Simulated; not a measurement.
# MgTl: energy along a strain

MgTl, Pm-3m, a = 3.635 Å (as given, not relaxed at this level: 1.6 GPa). The structure is a COD entry; whether it is the stable form wasn't checked. The program: PBE, PAW, 420 eV, Γ-centred 14×14×14 mesh on 2 atoms, Gaussian smearing 0.15 eV; no spin polarisation. Cell vectors (Å): 3.635 0.000 0.000; 0.000 3.635 0.000; 0.000 0.000 3.635. The cell is strained by x per cent times the pattern (0 0 0 0 1 0) in the order xx yy zz yz xz xy (engineering shears), with fractional coordinates held. y is the free energy over the start, V0 = 24.015 Å³/atom. Symmetry makes y even in x.

```
x (%) y (meV/atom)
-2.00          0.26
-1.00          0.06
 0.00          0.00
 0.50          0.02
 0.75          0.04
 1.25          0.10
 1.50          0.14
 1.75             ?
```

Question: Fit y = c2 x² + c4 x⁴ to the other rows, get the stiffness along the pattern, and predict the missing energy.

Answer: Least squares on the rows shown. y = 0.06190 x² + 0.0007287 x⁴. The clamped-ion stiffness p·C·p = 2 × 0.6190 eV × 160.2 / 24.015 Å³ = 8.3 GPa, which is C55 in these axes (C44 of the cubic crystal) (second derivative at the start, which stands under stress). With a term in x⁶ added, the coefficient of x² becomes 0.06961, 12 % more, which shows how far this figure hangs on the form. At x = 1.75 the fit asked for gives 0.20 meV/atom. The run gave 0.20 meV/atom, the same to the digits shown.

Spin–orbit coupling is left out, which can shift energies with elements as heavy as these.

Timing: 8 of the runs behind this (PBE single point; inputs of 2 atoms) took 2.4 to 8.5 s of wall time each (median 8.1 s), on one thread (processor not recorded). Launch command: `dft run input.yaml --threads 1 --pin off --max-ram 1228MiB --backend cpu --events-out ev --progress --plain --runs-dir out`. The program was a development build.
